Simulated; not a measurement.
## Zn$_{3}$Cr: magnetovolume behaviour

The calculation used DFT PBE, scalar-relativistic, plane waves, PAW.

```
CELL_PARAMETERS angstrom
3.77776 0.00000 0.00000
0.00000 3.77776 3.77776
0.00000 0.00000 7.55552
ATOMIC_POSITIONS crystal
Zn 0.00000 0.50000 0.00000
Zn 0.50000 0.00000 0.25000
Zn 0.50000 0.50000 0.75000
Cr 0.00000 0.00000 0.00000
Zn 0.00000 0.50000 0.50000
Zn 0.50000 0.00000 0.75000
Zn 0.50000 0.50000 0.25000
Cr 0.00000 0.00000 0.50000
```

| Quantity | Value |
| --- | --- |
| plane-wave cutoff | 420 eV |
| Γ-centred k-mesh | 12×12×6 |
| occupation rule | Gaussian smearing, 0.1 eV |
| list of starting moments (μB, in atom order) | 0 0 0 3 0 0 0 -3 |
| check for lower electronic states after the SCF | off |

The cell is scaled evenly at fixed fractional positions, V₀ being the volume of the cell shown; start: antiferromagnetic, doubled cell, propagation vector (0, 1/2, 1/2). The states are those that the runs reached from these starts; a lower one can exist. Energies are extrapolated to zero smearing.

Site moments are spin moments in atom-centred spheres that scale with the neighbour distance.

| V/V₀ | E above lowest (meV/atom) | P (GPa) | cell moment (μB) | site moments (μB) |
| --- | --- | --- | --- | --- |
| 0.800 | 354.8 | 46.0 | 0.00 | none over 0.05 |
| 0.860 | 176.3 | 25.9 | 0.00 | none over 0.05 |
| 0.920 | 72.6 | 15.3 | 0.00 | Cr +1.84, Cr -1.84 |
| 0.960 | ? | ? | ? | ? |
| 1.000 | 9.0 | 4.6 | 0.00 | Cr +2.41, Cr -2.41 |
| 1.040 | 0.0 | 1.0 | 0.00 | Cr +2.66, Cr -2.66 |
| 1.100 | ? | ? | ? | ? |
| 1.180 | 40.3 | -6.9 | 0.00 | Cr +3.24, Cr -3.24 |

Q: Fill in the withheld rows.

A: The withheld rows:

```csv
V/V₀,E above lowest (meV/atom),P (GPa),cell moment (μB),site moments (μB)
0.960,31.8,9.2,0.00,"Cr +2.13, Cr -2.13"
1.100,5.7,-3.1,0.00,"Cr +2.96, Cr -2.96"
```

Cost: 8 runs of about 22 core-minutes in all, on Arm Neoverse V1 (shared hosts).